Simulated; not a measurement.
## Li₂GeTeO₆, settings compared

input.yaml:

```yaml
crystal:
  lattice:
    - [2.530284, 4.382577, 0.0]
    - [-2.530284, 4.382577, 0.0]
    - [0.0, -2.921718, 4.840084]
  atoms:
    - { symbol: Li, position: [0.30167, 0.30167, 0.90501] }
    - { symbol: Li, position: [0.03233, 0.03233, 0.09699] }
    - { symbol: Ge, position: [0.50701, 0.50701, 0.52103] }
    - { symbol: Te, position: [0.82695, 0.82695, 0.48085] }
    - { symbol: O, position: [0.873, 0.617, 0.725] }
    - { symbol: O, position: [0.235, 0.873, 0.725] }
    - { symbol: O, position: [0.617, 0.235, 0.725] }
    - { symbol: O, position: [0.103, 0.455, 0.275] }
    - { symbol: O, position: [0.717, 0.103, 0.275] }
    - { symbol: O, position: [0.455, 0.717, 0.275] }
  symmetry: { tolerance: 0.0003 }
kpoints:
  mp_grid: { grid: [4, 4, 4], shift: [0, 0, 0] }
magnetization:
  spin_polarized: false
scf:
  occupations: { method: fermi_dirac }
hamiltonian:
  pseudopotentials: { kind: paw }
  xc: r2scan
basis:
  ecutwfc: 500
output:
  forces: true
  stress: true
  eigenvalues: true
  write_density: true
  write_potential: true
  elf: true
  volumetric_format: npy
```

Launch command:

```bash
dft run input.yaml --threads 1 --pin off --max-ram 2560MiB --backend cpu --events-out ev --progress --plain --runs-dir out
```

Origin of the cell: a database entry, scaled a little.

The smearing width isn't typed, so it takes its default of 0.1 eV.

Output of this run (shortened):

```
SCF iter   1: F=—  HF=-15121.024662 eV  Δρ=8.79e-3  dr2=7.06e-2  dr2_τ=4.24e-1  defer=34
SCF iter   2: F=—  HF=-15121.223509 eV  Δρ=5.18e-3  dr2=1.71e-2  dr2_τ=1.27e-3  defer=62
SCF iter   3: F=—  HF=-15121.223729 eV  Δρ=1.15e-3  dr2=6.14e-4  dr2_τ=8.03e-5  defer=62
SCF iter   4: F=—  HF=-15121.223725 eV  Δρ=2.71e-4  dr2=5.91e-5  dr2_τ=1.16e-5  defer=62
SCF iter   5: F=—  HF=-15121.223822 eV  Δρ=1.12e-4  dr2=7.94e-6  dr2_τ=1.23e-6  defer=62
SCF iter   6: F=—  HF=-15121.223826 eV  Δρ=4.28e-5  dr2=1.57e-6  dr2_τ=2.20e-7  defer=62
SCF iter   7: F=—  HF=-15121.223827 eV  Δρ=1.28e-5  dr2=1.64e-7  dr2_τ=2.24e-8  defer=62
SCF iter   8: F=-15121.223827 eV  HF=-15121.223827 eV  Δρ=4.00e-6  dr2=1.81e-8  dr2_τ=1.24e-9
SCF 1 converged in 8 iterations: F = -15121.223827 eV  dr2 = 1.81e-8
SCF converged after 8 iterations
Free energy (F): -15121.223827 eV
Harris-Foulkes:  -15121.223827 eV  (|F-HF|=6.73e-10)
Internal energy: -15121.223827 eV  (E = F + TS)
E sigma→0 (E₀):  -15121.223827 eV
Fermi energy:    7.645113 eV
--- Per-component energies (eV) ---
  E_band       = -703.017863
  E_kinetic    = 1400.459929
  E_local      = -6662.470452  (includes V_loc(G=0)·N_el)
  E_nonlocal   = 336.332803
  E_hartree    = 3002.891183
  E_xc         = -645.456795
  E_vxc        = -845.161080  (∫ρ·V_xc dr)
  E_paw        = -7737.849826  (= ΣΔE_a)
  E_vpaw       = -992.002853  (= ΣTr[D̂ρ^β])
  E_aug_tail   = 0.005895  (compensation charges beyond the density's cutoff)
  E_vtau       = 54.032829  (kinetic-family band-sum trace: ∫τ·v_τ [+ j·A + Jᵃ·Aᵃ] dr)
  E_ewald      = -4814.144008
  E_core_change = -0.992556  (= ΣΔE_core)
  E_smearing   = -0.000000  (= −TS)
  Σ components = -15121.223827   (vs F -15121.223827, Δ=0.00e0)
--- Forces (eV/Å), atoms counted from 1 ---
  atom   1  Li     0.000000     0.000000    -0.058992
  atom   2  Li    -0.000000    -0.000000     0.139216
[… 3 lines left out …]
  atom   6  O      0.082258    -0.124837    -0.480889
  atom   7  O      0.066983     0.133656    -0.480889
  atom   8  O      0.132050     0.223978     0.327374
  atom   9  O     -0.259996     0.002370     0.327374
  atom  10  O      0.127945    -0.226348     0.327374
  max |Σ_I F_I| component: 1.29e-6 eV/Å
--- Stress (GPa, compression-positive) ---
       -5.261572      -0.000009       0.000000
        0.000009      -5.261572      -0.000000
        0.000000      -0.000000      -5.297064
  P = ⅓ Tr σ = -5.2734 GPa (-52.734 kbar)
```

The same input was run again with these changes:

1. `kpoints.mp_grid.shift` [0, 0, 0] → [0.5, 0.5, 0.5]
2. `basis.ecutwfc` 500 → "700 eV"; `scf.occupations.method` fermi_dirac → methfessel_paxton; `scf.occupations.width` default → 0.01
3. `basis.ecutwfc` 500 → "22.0 Ry"; `scf.convergence.dr2_threshold` default → 1.0e-06; `kpoints.mp_grid.grid` [4, 4, 4] → [5, 5, 5]
4. `crystal.symmetry` { tolerance: 0.0003 } → { detect: false }; `scf.occupations.method` fermi_dirac → cold; `scf.occupations.width` default → 0.001

| run | end | SCF iterations | P (GPa) | max force component (eV/Å) | moment (μB) | ΔE(σ→0) (meV/atom) |
| --- | --- | --- | --- | --- | --- | --- |
| base | converged | 8 | -5.27 | 0.481 | – | 0 |
| 1 | converged | 8 | -5.27 | 0.481 | – | -0.03 |
| 2 | converged | 8 | -5.31 | 0.484 | – | -2.81 |
| 3 | converged | 7 | -5.86 | 0.501 | – | 263.78 |
| 4 | converged | 8 | -5.27 | 0.481 | – | 0.00 |

Energies are compared only where functional, datasets, charge and starting cell are the same.

Not properties of the system: run 3 (too coarse or loose: `basis.ecutwfc` = "22.0 Ry").

Caveats of the base run: no spin-orbit coupling, though heavy elements are present.

Run 1: the k mesh keeps only part of the crystal's symmetry.
Run 3: the SCF threshold is loose for forces; the cutoff lies below the datasets' advice.

Time of the base run: 11 s on 1 thread of Intel(R) Xeon(R) 6975P-C (Granite Rapids) (shared host), peak memory 0.69 GiB, from the program's own first density.
